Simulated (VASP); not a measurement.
The system is LaAl2Ge2.

```
La Ge Al
1.0
     4.29700    0.00000    0.00000
    -2.14850    3.72131    0.00000
     0.00000    0.00000    7.01300
La Ge Al
1 2 2
Direct
  0.00000 0.00000 0.00000
  0.66667 0.33333 0.72808
  0.33333 0.66667 0.27192
  0.66667 0.33333 0.36130
  0.33333 0.66667 0.63870
```

* Program: VASP 6.6.1
* Task: single point
* Functional: PBE
* Potentials or basis: VASP PAW PBE potentials, release 64 (La, Ge_d, Al)
* Cutoff: 520 eV
* k mesh: 7 × 7 × 4
* Occupations: fermi-dirac, width 0.05 eV
* Spin: no spin polarisation

On this cell: pressure 1.2 GPa; largest force 0.157 eV/Å; band gap on the k mesh none (metal or under the smearing width).

The same run follows on a disturbed copy (atoms moved at random, drawn with an rms of 0.05 Å):

```xyz
5
Lattice="4.2970 0.0000 0.0000 -2.1485 3.7213 0.0000 0.0000 0.0000 7.0130" Properties=species:S:1:pos:R:3 pbc="T T T"
La   -0.0233    0.0326    0.0238
Ge    2.1684    1.2106    5.0771
Ge   -0.0486    2.4725    1.8699
Al    2.1917    1.1919    2.5185
Al    0.0263    2.4798    4.4944
```

Question: What changes?

Answer: The energy (extrapolated to zero smearing) moves by +10.1 meV/atom; pressure 1.3 GPa; largest force 0.554 eV/Å; band gap on the k mesh none (metal or under the smearing width).

Forces in eV/Å, atoms in the order of the input:
```
La   0.079 -0.252 -0.294
Ge  -0.077  0.292  0.304
Ge   0.531 -0.082  0.136
Al  -0.483  0.209  0.024
Al  -0.050 -0.167 -0.169
```

Stress tensor (GPa, compression positive):
```
 0.88  0.48 -0.11
 0.48  1.89  0.29
-0.11  0.29  1.10
```

Of two timed runs behind this (PBE single point; inputs of 5 atoms), the shorter needed 81 s of wall time and the longer 4 min, on one MPI rank of Intel Xeon Platinum 8488C (Sapphire Rapids). Launch command: `mpirun -np 1 vasp_std > vasp.out`. The hosts were shared with other jobs.
